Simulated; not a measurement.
## TaRu under pressure: fit and missing row

TaRu, P4/mmm, a = 3.056 Å, c = 3.423 Å. The structure is a COD entry; whether it is the stable form wasn't checked. The program: PBE, PAW, 420 eV, Γ-centred 14×14×12 mesh on 2 atoms, Gaussian smearing 0.10 eV; no spin polarisation. Cell and atoms are relaxed at each pressure, and no other structure is tried, so the rows at high pressure may lie past a change of phase.

| V (Å³/atom) | P (GPa) |
| --- | --- |
| 14.155 | 39.99 |
| 14.931 | 20.00 |
| ? | 10.00 |
| 15.685 | 5.00 |
| 15.862 | 2.00 |
| 15.986 | 0.00 |
| 16.114 | -1.99 |

Q: Take V0 = 15.986 Å³/atom, fit the third-order Birch–Murnaghan form to the other rows, and predict the missing volume.

A: With the Eulerian strain f = ½[(V0/V)^(2/3) − 1] and y = P/[3f(1 + 2f)^(5/2)], the form is the line y = B0 + 1.5 B0 (B0′ − 4) f. Rows (f, y): 0.04224, 257.7; 0.02328, 255.6; 0.00638, 253.1; 0.00260, 253.1; -0.00265, 253.7. Means f = 0.01437, y = 254.64; Σ(Δf)² = 0.001348, ΣΔfΔy = 0.1403; the slope is their ratio. y = 253.1 + 104.0 f GPa, so B0 = 253.1 GPa and B0′ = 4 + 2 × (104.0)/(3 × 253.1) = 4.27. P = 10.00 GPa is met at f = 0.01233 (y = 254.38), so V = V0 (1 + 2f)^(−3/2) = 15.412 Å³/atom. The run gave 15.412 Å³/atom, the same to the digits shown.

Spin–orbit coupling is left out, which can shift energies with elements as heavy as these.

Run times: 7 of the runs behind this (inputs of 2 atoms) took 35 to 65 s of wall time each (median 37 s), on one thread of Arm Neoverse V1 (where recorded). Among them: PBE cell relaxation, 65 s. Launch command of the longest: `dft run input.yaml --threads 1 --pin off --max-ram 2560MiB --backend cpu --events-out ev --progress --plain --runs-dir out`. Some hosts were shared with other jobs. The program was a development build.
